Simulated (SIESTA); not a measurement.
Crystal: SiO2.

```
Si O
1.0
     5.06109    0.00000    0.00000
    -2.53054    4.38303    0.00000
     0.00000    0.00000    5.54050
Si O
3 6
Direct
  0.50000 0.00000 0.00000
  0.50000 0.50000 0.33333
  0.00000 0.50000 0.66667
  0.41726 0.20863 0.16667
  0.20863 0.41726 0.50000
  0.79137 0.20863 0.83333
  0.58274 0.79137 0.16667
  0.79137 0.58274 0.50000
  0.20863 0.79137 0.83333
```

The cell comes from a database or a generator and needn't be the stable form of this composition.

| Item | Value |
| --- | --- |
| Program | SIESTA 5.4.2 |
| Task | relaxation of cell and atoms |
| Functional | PBE |
| Potentials or basis | PseudoDojo 0.5 standard (PBE files) |
| Basis | DZP (energy shift 0.003 Ry) |
| Grid cutoff | 800 Ry |
| Energy shift | 0.003 Ry |
| k mesh | 5 × 5 × 4 |
| Occupations | fermi-dirac, width 0.05 eV |
| Spin | no spin polarisation |

At the start: pressure 7.3 GPa; volume 13.66 Å³/atom.

Question: Where does the relaxation end?

Answer: Over 6 steps the energy falls by 16.5 meV/atom and the volume is 14.06 Å³/atom (+3.0 %); space group P6_222 (No. 180, to 0.05 Å).

Step by step:
| step | energy change (eV) | largest force (eV/Å) | pressure (GPa) | volume (Å³) |
| --- | --- | --- | --- | --- |
| 1 | 0.0000 | 0.5902 | 7.29 | 122.90 |
| 2 | -0.0426 | 0.4855 | 6.23 | 123.27 |
| 3 | -0.1419 | 0.0463 | 1.13 | 125.18 |
| 4 | -0.1425 | 0.0485 | 1.04 | 125.26 |
| 5 | -0.1483 | 0.0258 | -0.11 | 126.53 |
| 6 | -0.1484 | 0.0062 | -0.04 | 126.58 |

Final structure:
```
CELL_PARAMETERS angstrom
5.11048 0.00002 0.00000
-2.55522 4.42582 0.00000
0.00000 0.00000 5.59639
ATOMIC_POSITIONS crystal
Si 0.50000 0.00000 0.00000
Si 0.50000 0.50000 0.33333
Si 0.00000 0.50000 0.66667
O 0.40841 0.20420 0.16667
O 0.20420 0.40841 0.50000
O 0.79580 0.20420 0.83333
O 0.59159 0.79580 0.16667
O 0.79580 0.59159 0.50000
O 0.20420 0.79580 0.83333
```

Caveat: the basis of atomic orbitals isn't converged, which shifts pressures, moduli and gaps.

Timing: the PBE cell relaxation behind this (9 atoms in its input) took 5.3 min of wall time on one thread of Intel Xeon 6975P-C (Granite Rapids). The host was shared with other jobs, which can slow a run.
